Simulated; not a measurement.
# ThCr2Si2-type ThRh₂Ge₂

**What was measured.** A cell as deposited of tetragonal ThRh2Ge2 (space group I4/mmm), temperature not stated, from the Crystallography Open Database (1984), has a, c = 4.230, 10.042 Å and 17.97 Å³/atom.

Level of theory: DFT, PBE, scalar-relativistic, no spin polarisation; plane waves to 420 eV with PAW datasets, Γ-centred 10×10×10 mesh, 0.05 eV Gaussian smearing; PAW files: the program's generated set soft_2.

```cif
data_structure
_symmetry_space_group_name_H-M 'I4/mmm'
_symmetry_Int_Tables_number 139
_cell_length_a 4.1925
_cell_length_b 4.1925
_cell_length_c 10.4581
_cell_angle_alpha 90.000
_cell_angle_beta 90.000
_cell_angle_gamma 90.000
_cell_volume 183.83
loop_
_atom_site_label
_atom_site_type_symbol
_atom_site_symmetry_multiplicity
_atom_site_Wyckoff_symbol
_atom_site_fract_x
_atom_site_fract_y
_atom_site_fract_z
_atom_site_occupancy
Th1 Th 2 a 0.00000 0.00000 0.00000 1
Rh1 Rh 4 d 0.00000 0.50000 0.25000 1
Ge1 Ge 4 e 0.00000 0.00000 0.37839 1
```

The start was a prototype's sites filled with these elements; the Crystallography Open Database holds the compound in this structure.

The cell above was scaled in volume, and shape and atoms were relaxed at each volume within its symmetry. Energies are counted from the cell above.

The cell is relaxed to zero pressure at this level.

```csv
V (Å³/atom),ΔE (meV/atom),P from the stress (GPa)
17.371,28.67,9.63
17.647,14.70,6.69
18.015,3.53,3.15
18.383,0.00,0.00
18.750,3.30,-2.80
19.118,12.66,-5.28
19.669,36.56,-8.47
20.221,70.45,-11.11
```

Problem. Do the energies and the pressures agree? Compare −ΔE/ΔV between neighbouring points (1 meV/Å³ = 0.1602 GPa) with the mean of their pressures.

Solution. 
```csv
interval (Å³/atom),−ΔE/ΔV (GPa),mean P (GPa)
17.37 to 17.65,8.1,8.2
17.65 to 18.01,4.9,4.9
18.01 to 18.38,1.5,1.6
18.38 to 18.75,-1.4,-1.4
18.75 to 19.12,-4.1,-4.0
19.12 to 19.67,-6.9,-6.9
19.67 to 20.22,-9.8,-9.8
```
They differ by 0.07 GPa at most.

Problem. What do the two routes give for V0, B0 and B0′?

Solution. A third-order Birch–Murnaghan fit of the energies: V0 = 18.38 Å³/atom, B0 = 148 GPa, B0′ = 5.0. A polynomial of P in ln V, with B = −dP/d ln V at P = 0: V0 = 18.38 Å³/atom, B0 = 148 GPa, B0′ = 4.9.

B0·V0 = 148.2 GPa × 18.38 Å³ = 17.01 eV/atom sets the scale: near the minimum ΔE ≈ ½ B0 V0 x², with x = V/V0 − 1, and a pressure of 1.5 GPa squeezes the volume by about 1 %. At the ends of the curve: x = −5.5 % predicts 25.6 meV/atom and the run gives 28.7; x = +10.0 % predicts 85.3 meV/atom and the run gives 70.4. The lopsidedness is anharmonic: atoms resist being pushed together more than being pulled apart.

**Against experiment.** PBE gives 4.193, 10.458 Å and 18.38 Å³/atom, +2.3 % in volume (+0.8 % in length) from the database's cell. The axes miss by −0.9 %, +4.1 %, so errors cancel in the volume. PBE usually overestimates volumes by a few per cent. Spin–orbit coupling, left out, also moves the volume of such heavy elements' compounds.

These numbers lack spin–orbit coupling. The run is a metal.

The axes, rather than the volume, carry the real disagreement with experiment: a comes out 0.9 % short and c 4.1 % long. A uniform tendency to underbind would lengthen both, and so would ordinary thermal expansion, so neither alone explains the distortion. In this structure, Rh–Ge layers are linked along c by Ge–Ge contacts, and the cell's shape reflects a balance between bonding within the layers and between them. The functional may misjudge that balance. Another possibility is partial exchange of Rh and Ge in the measured crystal, towards the related CaBe2Ge2 arrangement, which typically has a longer a and a shorter c, the direction of the mismatch here.

The bulk modulus of 148 GPa fits a framework held together by covalent Rh–Ge bonds with metallic character. Because the shape relaxes at each volume, it describes the average response and doesn't reveal which axis is softer. The close match of energies and pressures supports the numerical consistency of the curve, but can't settle the discrepancy in shape.

Wall-clock times with 5 atoms in the input, where recorded: PBE fixed-volume relaxation (7 runs), 20 to 33 s each; PBE single point, 47 s. They ran on 4 threads of Arm Neoverse V1. Launch command: `dft run input.yaml --threads 4 --pin off --max-ram 8192MiB --backend cpu --events-out ev --progress --plain --runs-dir out`. Each time covers all that its run computed. The hosts were shared, so the times are rough. The program was a development build.
